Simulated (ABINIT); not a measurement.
The system is Sr3SnO.

```
CELL_PARAMETERS angstrom
5.12000 0.00000 0.00000
0.00000 5.12000 0.00000
0.00000 0.00000 5.12000
ATOMIC_POSITIONS crystal
Sn 0.00000 0.00000 0.00000
Sr 0.50000 0.50000 0.00000
Sr 0.50000 0.00000 0.50000
Sr 0.00000 0.50000 0.50000
O 0.50000 0.50000 0.50000
```

* Program: ABINIT 10.8.3 (patched build)
* Task: relaxation of cell and atoms
* Functional: PBE
* Potentials or basis: JTH PAW PBE v2.0
* Cutoff: 626 eV
* k mesh: 4 × 4 × 4
* Occupations: fermi-dirac, width 0.05 eV
* Spin: no spin polarisation

At the start: pressure 1.3 GPa; volume 26.84 Å³/atom.

Q: How do energy, volume and symmetry change on relaxing?

A: Over 4 steps the energy falls by 3.2 meV/atom and the volume is 27.61 Å³/atom (+2.9 %); space group Pm-3m (No. 221, to 0.05 Å).

Step by step:
```
step  energy change (eV)  largest force (eV/Å)  pressure (GPa)  volume (Å³)
   1              0.0000                0.0000            1.35       134.22
   2             -0.0043                0.0000            1.15       134.77
   3             -0.0161                0.0000            0.02       138.02
   4             -0.0161                0.0000            0.00       138.07
```

Final structure:
```
CELL_PARAMETERS angstrom
5.16849 0.00000 0.00000
0.00000 5.16849 0.00000
0.00000 0.00000 5.16849
ATOMIC_POSITIONS crystal
Sn 0.00000 0.00000 0.00000
Sr 0.50000 0.50000 0.00000
Sr 0.50000 0.00000 0.50000
Sr 0.00000 0.50000 0.50000
O 0.50000 0.50000 0.50000
```

The PBE cell relaxation behind this (5 atoms in its input) took 4 min of wall time on one thread of Arm Neoverse V2. The command was `abinit run.abi > log 2>&1`. The host was shared, so the time is rough.
